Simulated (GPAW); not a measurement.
# SrC2 (I4/mmm) in GPAW: band structure with r2SCAN

Aim: the band structure of SrC2 with r2SCAN.

Program: GPAW 26.7.0. These are calculated values, not measurements. Logs are shortened: lines on timing, memory, paths and dates and some standing lists are left out, and cuts for length are marked. The log counts tension as positive stress, the text compression.

**1. The structure**

Symmetry: I4/mmm, No. 139, tetragonal system. The conventional cell has a = 4.114 Å, b = 4.114 Å, c = 6.766 Å, α = 90.00°, β = 90.00°, γ = 90.00°. Sr (site symmetry 4/mmm) has 10 C at 2.79 to 2.97 Å as nearest neighbours. C (site symmetry 4mm) is surrounded by 1 C at 1.19 Å.

**2. Band structure, r2SCAN**

run.py

```python
from ase import Atoms
from ase.dft.bandgap import bandgap
from ase.io import write
from ase.units import GPa
from gpaw import GPAW, PW

atoms = Atoms(['Sr', 'C', 'C'],
              cell=[[-2.05715, 2.05715, 3.383],
                    [2.05715, -2.05715, 3.383],
                    [2.05715, 2.05715, -3.383]],
              scaled_positions=[[0.0, 0.0, 0.0],
                                [0.588, 0.588, 0.0],
                                [0.412, 0.412, 0.0]],
              pbc=True)

calc = GPAW(mode=PW(800),
            xc='MGGA_X_R2SCAN+MGGA_C_R2SCAN',
            kpts={'size': (7, 7, 7), 'gamma': True},
            occupations={'name': 'fermi-dirac', 'width': 0.05},
            nbands=19,
            convergence={'density': 1e-05, 'energy': 1e-05},
            maxiter=150,
            txt='gpaw.txt')
atoms.calc = calc
energy = atoms.get_potential_energy()
forces = atoms.get_forces()
stress = atoms.get_stress()
calc.write('gs.gpw')
write('result.traj', atoms)
print(f'Energy: {energy:.6f} eV')
print('Forces (eV/A):')
print(forces.round(4))
print('Stress (GPa):', (stress / GPa).round(3))
print('Fermi level:', round(calc.get_fermi_level(), 4), 'eV')
print(f'Gap: {bandgap(calc)[0]:.4f} eV, direct: {bandgap(calc, direct=True)[0]:.4f} eV')

path = atoms.cell.bandpath('GXYSGZS1NPY1Z,XP', npoints=60, eps=1e-4)
bs_calc = calc.fixed_density(kpts=path, symmetry='off', nbands=31,
                             convergence={'bands': 'CBM+6.0', 'eigenstates': 1e-6}, txt='bands.txt')
bs = bs_calc.band_structure()
bs.write('bs.json')
print(f'Gap on the path: {bandgap(bs_calc)[0]:.4f} eV')
```

Potentials or basis: GPAW PAW data sets (gpaw-data 1.2.1), pw.

Started as:

```bash
$ OMP_NUM_THREADS=1 python run.py
```

gpaw.txt:

```text
__  _  _
 | _ |_)|_||  |
 |__||  | ||/\| - 26.7.0

Input parameters:
  mode=PW(ecut=800.0),
  convergence={'density': 1e-05, 'energy': 1e-05},
  kpts=MonkhorstPack(size=(7, 7, 7), gamma=True),
  maxiter=150,
  nbands=19,
  occupations=Occupations(name='fermi-dirac', width=0.05),
  xc=XC(name='MGGA_X_R2SCAN+MGGA_C_R2SCAN')

Diagonalizing LCAO Hamiltonian
Converting LCAO to pw mode

       C
       C

       Sr

Atoms  # Å, Bohr magnetons
|   | symbol |         x |        y |        z |    initial magnetic moments |
|---|--------|-----------|----------|----------|-----------------------------|
| 0 |     Sr |  0.000000 | 0.000000 | 0.000000 | ( 0.0000,  0.0000,  0.0000) |
| 1 |      C | -0.000000 | 0.000000 | 3.978408 | ( 0.0000,  0.0000,  0.0000) |
| 2 |      C | -0.000000 | 0.000000 | 2.787592 | ( 0.0000,  0.0000,  0.0000) |

Unit cell  # Å
| periodic |         x |         y |         z |  lengths |     angles |
|----------|-----------|-----------|-----------|----------|------------|
|      yes | -2.057150 |  2.057150 |  3.383000 | 4.461885 | 125.090300 |
|      yes |  2.057150 | -2.057150 |  3.383000 | 4.461885 | 125.090300 |
|      yes |  2.057150 |  2.057150 | -3.383000 | 4.461885 |  81.388520 |

Number of symmetries: 16
Symmetry operations  # r_c * U_cc + t_c -> r_c
|    | kind |            matrix            |
|----|------|------------------------------|
|  0 |  σ   |  1, 1, 1,  0, 0,-1,  0,-1, 0 |
|  1 |  C4  |  1, 1, 1,  0, 0,-1, -1, 0, 0 |
|  2 |  E   |  1, 0, 0,  0, 1, 0,  0, 0, 1 |
|  3 |  σ   |  1, 0, 0,  0, 1, 0, -1,-1,-1 |
|  4 |  σ   |  0, 1, 0,  1, 0, 0,  0, 0, 1 |
|  5 |  C2  |  0, 1, 0,  1, 0, 0, -1,-1,-1 |
|  6 |  C2  |  0, 0, 1, -1,-1,-1,  1, 0, 0 |
|  7 |  S4  |  0, 0, 1, -1,-1,-1,  0, 1, 0 |
|  8 |  C4  |  0, 0,-1,  1, 1, 1,  0,-1, 0 |
|  9 |  σ   |  0, 0,-1,  1, 1, 1, -1, 0, 0 |
| 10 |  σ   |  0,-1, 0, -1, 0, 0,  1, 1, 1 |
| 11 |  C2  |  0,-1, 0, -1, 0, 0,  0, 0,-1 |
| 12 |  C2  | -1, 0, 0,  0,-1, 0,  1, 1, 1 |
| 13 |  i   | -1, 0, 0,  0,-1, 0,  0, 0,-1 |
| 14 |  S4  | -1,-1,-1,  0, 0, 1,  1, 0, 0 |
| 15 |  C2  | -1,-1,-1,  0, 0, 1,  0, 1, 0 |

BZ-sampling:
  Number of BZ points: 343
  Number of IBZ points: 40

  Monkhorst-Pack size: [7, 7, 7]
  Monkhorst-Pack shift: [0, 0, 0]

K-points  # in reciprocal-cell coordinates
|     |                                coordinates |     weight |
|-----|--------------------------------------------|------------|
|   0 | (  0.00000000,   0.00000000,   0.00000000) | 0.00291545 |
|   1 | (  0.14285714,  -0.14285714,   0.00000000) | 0.01166181 |
|   2 | (  0.14285714,  -0.14285714,   0.14285714) | 0.01166181 |
|   3 | (  0.14285714,   0.00000000,   0.00000000) | 0.02332362 |
|   4 | (  0.14285714,   0.14285714,  -0.14285714) | 0.00583090 |
|   5 | (  0.28571429,  -0.28571429,   0.00000000) | 0.01166181 |
|   6 | (  0.28571429,  -0.28571429,   0.14285714) | 0.02332362 |
|   7 | (  0.28571429,  -0.28571429,   0.28571429) | 0.01166181 |
|   8 | (  0.28571429,  -0.14285714,   0.00000000) | 0.04664723 |
|   9 | (  0.28571429,  -0.14285714,   0.14285714) | 0.02332362 |
| ... |                                            |            |
|  39 | (  0.42857143,   0.42857143,   0.42857143) | 0.02332362 |

Plane wave coefficients: 2975
Cutoff: 800.0 eV

Spin-components: 1 (collinear spins)
Bands:           19
Projectors:      15
Spin-degeneracy: 2
Datatype:        complex128

Parallelization:
  kpt:    1
  domain: 1
  band:   1

Density:
  Valence electrons: 18.0
  Components: 1
  Grid points: [30 30 30]
  Charge: 0.0  # |e|

Potential:
  Grid points: [30 30 30]

species:
  Sr:
    name:    Strontium
    Z:       38.0
    valence: 10
    core:    28
    charge:  0.0  # [|e|]
    compensation charges:
      type: gauss
      rc: 0.40  # [Å]
      lmax: 2
    cutoffs:
      filter: 2.39  # [Å]
      core: 1.85  # [Å]
    projectors
    | kind |    occ | energy [eV] | rcut [Å] |
    |------|--------|-------------|----------|
    |   4s |  2.000 |     -40.883 |    1.291 |
    |   5s |  2.000 |      -3.525 |    1.291 |
    |   4p |  6.000 |     -22.826 |    1.291 |
    |    p |        |       4.386 |    1.291 |
    |    d |        |       0.000 |    1.254 |

    Using partial waves for Sr as LCAO basis

  C:
    name:    Carbon
    Z:       6.0
    valence: 4
    core:    2
    charge:  0.0  # [|e|]
    compensation charges:
      type: gauss
      rc: 0.20  # [Å]
      lmax: 2
    cutoffs:
      filter: 1.14  # [Å]
      core: 1.14  # [Å]
    projectors
    | kind |    occ | energy [eV] | rcut [Å] |
    |------|--------|-------------|----------|
    |   2s |  2.000 |     -13.751 |    0.635 |
    |   2p |  2.000 |      -5.284 |    0.635 |
    |    s |        |      13.461 |    0.635 |
    |    p |        |      21.927 |    0.635 |
    |    d |        |       0.000 |    0.635 |

    Using partial waves for C as LCAO basis

Reference energy: -88552.026239  # eV

eigensolver:
  PPCG
  Converge bands: occupied
  niter=2

density mixing:
  MSR1-Mixer
  Pratt-step length: 0.05
  Maximum mixing coefficient: 0.75
  Old densities: 10
  SVD Regularization: 0.005
  Good broyden scale: 1.0
  Trust region scale: 1.0
  Backstep threshold: 4.0
  History deletion threshold: 6.0
  Fourier metric: weight=20.0, sigma=0.015

occupation numbers:
  Fermi-Dirac:
    width: 0.0500  # eV

poisson solver:
  ecut: 6400.0  # eV

xc functional:
  name: MGGA_X_R2SCAN+MGGA_C_R2SCAN with 2 nearest neighbor stencil

convergence criteria:
- Maximum integral of absolute [dens]ity change: 1e-05 electrons / valence electron
- Maximum [total energy] change in last 3 cyles: 1e-05 eV / valence electron
- Maximum integral of absolute [eigenst]ate change: 4e-08 eV^2 / valence electron
maximum number of iterations: 150

SCF iterations
|iter     | |      energy | eigst |  dens |
|---------|-|-------------|-------|-------|
|iter:   1| |  -40.000764 | +0.31 |       |
|iter:   2| |  -35.050302 | -1.26 | -0.86 |
|iter:   3| |  -33.435041 | -0.50 | -0.89 |
|iter:   4| |  -32.788475 | -1.23 | -1.08 |
|iter:   5| |  -32.791396 | -2.60 | -1.70 |
|iter:   6| |  -32.790351 | -3.56 | -2.38 |
|iter:   7| |  -32.790293 | -4.95 | -2.93 |
|iter:   8| |  -32.790294c| -6.57 | -3.79 |
|iter:   9| |  -32.790294c| -8.09c| -4.41 |
|iter:  10| |  -32.790294c| -8.33c| -5.07c|

Converged in 10 steps
Energy contributions relative to reference atoms: (reference = -88552.026239)

Energy contributions:
  Kinetic:          21.519641
  Coulomb:         -18.935779
  Zero:             -0.283904
  External:          0.000000
  Xc:              -35.090253
  Entropy:          -0.000000
  Spinorbit:         0.000000
  ----------------------------
  Free energy:     -32.790294
  Extrapolated:    -32.790294

dipole moment: (-16.248077, -16.248077, 0.164153)  # |e|*Ang

Fermi level: 4.056
Eigenvalues  # (at kpt = [0.000, 0.000, 0.000])
| band index |      eig [eV] | occ [0-2] |
|------------|---------------|-----------|
|          0 |       -31.595 |     2.000 |
|          1 |       -12.979 |     2.000 |
|          2 |       -12.979 |     2.000 |
|          3 |       -12.847 |     2.000 |
|          4 |       -10.750 |     2.000 |
|          5 |         0.404 |     2.000 |
[... 9 lines left out ...]
|         15 |        13.384 |     0.000 |
|         16 |        14.187 |     0.000 |
|        ... |               |           |
|         18 |        17.536 |     0.000 |

Gap: 2.338 eV
Transition (v -> c):
  (s=0, k=36, n=8, [0.43, 0.43, -0.43]) -> (s=0, k=15, n=9, [0.43, -0.43, 0.00])
Direct/indirect transitions are different
Direct gap: 3.115 eV
Transition at: (s=0, k=15, n=8, [0.43, -0.43, 0.00])

Forces  # eV/Ang
|        x |        y |        z |
|----------|----------|----------|
|  0.00000 |  0.00000 |  0.00000 |  # Sr   0
|  0.00000 | -0.00000 |  6.04161 |  # C    1
| -0.00000 |  0.00000 | -6.04161 |  # C    2

Stress tensor  # eV/Ang^3
|         x |         y |         z |
|-----------|-----------|-----------|
|  0.004676 | -0.000000 |  0.000000 |
| -0.000000 |  0.004676 | -0.000000 |
|  0.000000 | -0.000000 | -0.122405 |

# Writing to gs.gpw (mode='')
```

Run time: 5.9 min. Hardware: 1 thread of Arm Neoverse V1, shared host; peak memory 0.44 GiB.

What came out:

```
Free energy             : -32.7903 eV
Pressure                : 6.0 GPa
Largest force           : 6.042 eV/Å
Band gap on the k mesh  : 2.34 eV, indirect (least direct gap 3.11 eV)
Band gap along the path : 2.27 eV, indirect (least direct gap 3.01 eV)
```

Forces in eV/Å, atoms in the order of the input:
```
Sr   0.000  0.000  0.000
C    0.000  0.000  6.042
C    0.000  0.000 -6.042
```

Levels at the corners of the path, in eV from the valence-band top:
| point | band 7 | band 8 | band 9 | band 10 | band 11 | band 12 |
| --- | --- | --- | --- | --- | --- | --- |
| Γ | -2.10 | -1.03 | -1.03 | 4.26 | 4.26 | 5.21 |
| X | -2.00 | -1.33 | -0.74 | 2.27 | 7.01 | 8.10 |
| Y | -1.90 | -1.88 | -0.43 | 3.75 | 7.04 | 7.30 |
| S | -2.23 | -1.66 | -0.29 | 5.67 | 6.22 | 7.33 |
| Γ | -2.10 | -1.03 | -1.03 | 4.26 | 4.26 | 5.21 |
| Z | -1.37 | -1.37 | -0.01 | 3.93 | 6.86 | 8.04 |
| S1 | -2.23 | -1.66 | -0.29 | 5.67 | 6.22 | 7.33 |
| N | -2.20 | -1.76 | -0.31 | 5.63 | 6.93 | 7.02 |
| P | -1.75 | -1.75 | -0.12 | 4.09 | 4.09 | 8.44 |
| Y1 | -1.90 | -1.88 | -0.43 | 3.75 | 7.04 | 7.30 |
| Z | -1.37 | -1.37 | -0.01 | 3.93 | 6.86 | 8.04 |
| X | -2.00 | -1.33 | -0.74 | 2.27 | 7.01 | 8.10 |
| P | -1.75 | -1.75 | -0.12 | 4.09 | 4.09 | 8.44 |

Caveat: the PAW data sets were made with another functional, which shifts forces and pressure a little.
